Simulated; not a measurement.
Input file:

```yaml
crystal:
  lattice:
    - [4.0368775849, 0.0, 0.0]
    - [-2.0184387924, 3.4421640176, -0.0062035319]
    - [0.0, -0.0127150579, 7.1488543148]
  atoms:
    - { symbol: "Y", position: [0.368801122, 0.737602244, 0.3082555982] }
    - { symbol: "Y", position: [0.6857799328, 0.3715598655, 0.685305246] }
    - { symbol: Se, position: [-0.0551281633, -0.1102563266, -0.0240716827] }
    - { symbol: O, position: [0.3221822635, 0.644364527, 0.6500606608] }
    - { symbol: O, position: [0.678364845, 0.35672969, 0.3804501778] }
basis:
  ecutwfc: 420
kpoints:
  mp_grid: { grid: [9, 9, 4] }
hamiltonian:
  xc: pbe
scf:
  occupations: { method: gaussian, width: 0.02 }
output:
  forces: true
  stress: true
  eigenvalues: true
  populations: true
```

It can be run as
```bash
dft run input.yaml --threads 1 --pin off --backend cpu --events-out ev --progress --plain --runs-dir out  # memory cap (--max-ram) not shown
```

Computed with an electronic-structure code, DFT PBE, scalar-relativistic, plane waves, PAW.

Part of what the program printed, abridged:

```
Pseudopotentials: kind: paw
Pseudopotential: Y, paw, valence charge 11, recommended cutoff 420 eV (normal)
Pseudopotential: Se, paw, valence charge 16, recommended cutoff 420 eV (normal)
Pseudopotential: O, paw, valence charge 6, recommended cutoff 420 eV (normal)
Functional definition: PBE
Crystal: 5 atoms, lattice volume = 99.337 Å³
Basis set: ecut = 420 eV, 1955 PW (Γ), exchange–correlation on 54×54×96 points (8 copies of the dense FFT grid, shifted against one another)
Bands: 30, of which v1, the nominal top of the filled ones, is band 25 counted from 1 (24 counted from 0)
Symmetry: 2 space group operations
Space group: Cm (ITA 8), of the structure as read, at distance tolerance 4.6e-5 Å
k-points: 95 of 324 (time reversal used)
Initial density: superposition of atomic densities (neutral atoms: chi_scale 0, normalization atom), corrected by the library's trained network
Initial wavefunctions: pseudopotential atomic-orbital guess
Functional: x = pbe(κ = 0.804, μ = 0.21951497), c = pbe(β = 0.06672455)
SCF iter   1: F=—  HF=-14310.500880 eV  |F-HF|=—  |Δ(HF+E_count)|=         —  Δρ=2.89e-3  dr2=1.72e-2  ethr=1.77e-3  ⟨swp⟩=5.5  Hψ=11620  notcnv=0
SCF iter   2: F=—  HF=-14310.498234 eV  |F-HF|=—  |Δ(HF+E_count)|=   2.65e-3  Δρ=1.62e-3  dr2=3.90e-3  ethr=3.45e-5  ⟨swp⟩=2.4  Hψ=4999  notcnv=0  defer=95
SCF iter   3: F=—  HF=-14310.498234 eV  |F-HF|=—  |Δ(HF+E_count)|=   1.38e-7  Δρ=8.64e-4  dr2=1.41e-3  ethr=7.80e-6  ⟨swp⟩=2.0  Hψ=3983  notcnv=0  defer=95
SCF iter   4: F=—  HF=-14310.498240 eV  |F-HF|=—  |Δ(HF+E_count)|=   5.78e-6  Δρ=3.06e-4  dr2=1.48e-4  ethr=2.82e-6  ⟨swp⟩=2.0  Hψ=3741  notcnv=0  defer=95
SCF iter   5: F=—  HF=-14310.498280 eV  |F-HF|=—  |Δ(HF+E_count)|=   3.97e-5  Δρ=1.28e-4  dr2=1.93e-5  ethr=2.97e-7  ⟨swp⟩=2.3  Hψ=5107  notcnv=0  defer=95
SCF iter   6: F=—  HF=-14310.498342 eV  |F-HF|=—  |Δ(HF+E_count)|=   6.23e-5  Δρ=7.31e-5  dr2=5.51e-6  ethr=3.86e-8  ⟨swp⟩=2.0  Hψ=5137  notcnv=0  defer=95
SCF iter   7: F=—  HF=-14310.498344 eV  |F-HF|=—  |Δ(HF+E_count)|=   2.35e-6  Δρ=4.06e-5  dr2=1.64e-6  ethr=1.10e-8  ⟨swp⟩=2.0  Hψ=3848  notcnv=0  defer=95
SCF iter   8: F=—  HF=-14310.498345 eV  |F-HF|=—  |Δ(HF+E_count)|=   2.37e-7  Δρ=9.72e-6  dr2=1.10e-7  ethr=3.28e-9  ⟨swp⟩=2.0  Hψ=3848  notcnv=0  defer=95
SCF iter   9: F=-14310.498345 eV  HF=-14310.498345 eV  |F-HF|=6.66e-9  |Δ(HF+E_count)|=   1.18e-7  Δρ=2.47e-6  dr2=8.08e-9  ethr=2.00e-10  ⟨swp⟩=8.8  Hψ=10902  notcnv=0
SCF 1 converged in 9 iterations: F = -14310.498345 eV  dr2 = 8.08e-9
SCF converged after 9 iterations
Free energy (F): -14310.498345 eV
Harris-Foulkes:  -14310.498345 eV  (|F-HF|=6.66e-9)
Internal energy: -14310.498345 eV  (E = F + TS)
E sigma→0 (E₀):  -14310.498345 eV
Fermi energy:    9.547186 eV
--- Per-component energies (eV) ---
  E_band       = -604.973650
  E_kinetic    = 1076.546783
  E_local      = -4405.216917  (includes V_loc(G=0)·N_el)
  E_nonlocal   = -401.965813
  E_hartree    = 1885.177994
  E_xc         = -600.639593
  E_vxc        = -687.417493  (∫ρ·V_xc dr)
  E_paw        = -7876.995119  (= ΣΔE_a)
  E_vpaw       = 42.723221  (= ΣTr[D̂ρ^β])
  E_aug_tail   = 0.004256  (compensation charges beyond the density's cutoff)
  E_ewald      = -3987.409937
  E_smearing   =  0.000000  (= −TS)
--- Forces (eV/Å), atoms counted from 1 ---
  atom   1  Y      0.00000000    -0.89322280    -1.35951184
  atom   2  Y      0.00000000    -1.29927928     2.40334720
  atom   3  Se     0.00000000     1.04307835     1.81755185
  atom   4  O      0.00000000     0.87438340    -2.34675135
  atom   5  O      0.00000000     0.27505115    -0.51460417
--- Stress (GPa, compression-positive) ---
       -6.830508       0.000000       0.000000
        0.000000      -3.987971       4.102257
        0.000000       4.102257      -4.693049
  P = ⅓ Tr σ = -5.1705 GPa (-51.705 kbar)
--- Band table (eV; the first three rows and the last of 95) ---
  k-point 0: bands = ["-37.0597", "-37.0462", "-37.0440", "-36.9943", "-36.9942", "-34.1504", "-33.0172", "-14.2889", "-14.0764", "-14.0725", "-13.3065", "-13.0373", "-12.9944", "-9.2339", "-8.7334", "-2.5159", "4.0582", "4.0624", "4.3802", "4.9413", "4.9662", "5.3242", "7.6037", "8.9343", "8.9807", "10.0114", "12.0092", "12.1824", "12.2692", "12.9098"]
  k-point 1: bands = ["-37.0597", "-37.0462", "-37.0440", "-36.9943", "-36.9942", "-34.1504", "-33.0172", "-14.2863", "-14.0757", "-14.0725", "-13.3123", "-13.0373", "-12.9945", "-9.2293", "-8.7303", "-2.5396", "4.0582", "4.0743", "4.4176", "4.8845", "4.9636", "5.5404", "7.1851", "8.9724", "9.0331", "10.4392", "11.9145", "12.1502", "12.3424", "12.9223"]
  k-point 2: bands = ["-37.0597", "-37.0462", "-37.0440", "-36.9943", "-36.9942", "-34.1504", "-33.0172", "-14.2837", "-14.0749", "-14.0725", "-13.3182", "-13.0372", "-12.9945", "-9.2246", "-8.7271", "-2.5630", "4.0540", "4.0857", "4.4549", "4.8448", "4.9611", "5.8738", "6.6839", "9.0140", "9.0879", "10.9667", "11.8721", "11.9553", "12.1048", "13.0559"]
  k-point 94: bands = ["-37.0595", "-37.0463", "-37.0441", "-36.9942", "-36.9941", "-34.1383", "-33.0029", "-14.4981", "-14.1981", "-14.1253", "-13.4392", "-13.2520", "-13.1000", "-8.9286", "-8.0231", "-2.2258", "3.8143", "4.2797", "4.6085", "4.9704", "5.3281", "5.6868", "6.9389", "7.6306", "8.1661", "10.5251", "11.8812", "12.1940", "12.8889", "13.2390"]
--- Löwdin populations: 5 sites ---
  site symbol q [e]
     0      Y      9.9238
     1      Y     10.0294
     2     Se     16.5176
     3      O      6.6950
     4      O      6.6845
  spilling = 0.002994 (of n_electrons = 50.000000)
```

Self-consistency was reached.

The PBE single point behind this (5 atoms in its input) took 27 s (wall time) on one thread (processor not recorded). The program was a development build.
